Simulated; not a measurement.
Strain response of Ca$_{3}$PbO

These are results of DFT r2SCAN, scalar-relativistic, plane waves, PAW, not measurements. Run with 500 eV cutoff, 8×8×8 k-mesh, Gaussian smearing of 0.01 eV, no spin polarisation.

Starting point, cell and atoms relaxed:

```yaml
crystal:
  lattice:
    - [4.83681, 0.00000, 0.00000]
    - [0.00000, 4.83681, 0.00000]
    - [0.00000, 0.00000, 4.83681]
  atoms:
    - { symbol: Ca, position: [0.00000, 0.50000, 0.50000] }
    - { symbol: Ca, position: [0.50000, 0.00000, 0.50000] }
    - { symbol: Ca, position: [0.50000, 0.50000, 0.00000] }
    - { symbol: Pb, position: [0.00000, 0.00000, 0.00000] }
    - { symbol: O, position: [0.50000, 0.50000, 0.50000] }
```

Deformation: uniaxial strain along a, with the lengths of b and c and the atoms relaxed and the angles held, all within the symmetry that the strain leaves. Energies are extrapolated to zero smearing. Gaps are generalised Kohn–Sham gaps over the whole zone.

Spin-orbit coupling is left out, which matters for the bands and energies of heavy elements.

Q: Give the structure at -1.0 %.

A:
```yaml
crystal:
  lattice:
    - [4.78845, 0.00000, 0.00000]
    - [0.00000, 4.84635, 0.00000]
    - [0.00000, 0.00000, 4.84635]
  atoms:
    - { symbol: Ca, position: [0.00000, 0.50000, 0.50000] }
    - { symbol: Ca, position: [0.50000, 0.00000, 0.50000] }
    - { symbol: Ca, position: [0.50000, 0.50000, 0.00000] }
    - { symbol: Pb, position: [0.00000, 0.00000, 0.00000] }
    - { symbol: O, position: [0.50000, 0.50000, 0.50000] }
```
Space group P4/mmm (123), 0.8 meV/atom over the relaxed crystal.

Run times: 11 of the runs behind this (inputs of 5 atoms) took 18 to 58 s of wall time each (median 54 s), on one thread of Arm Neoverse V1 or Intel Xeon 6975P-C (Granite Rapids). Of these: r2SCAN single point, 20 s; r2SCAN cell relaxation (6 runs), 54 to 58 s each. The times give a sense of scale, and aren't a controlled comparison. The hosts were shared, so the times are rough. The program was a development build.
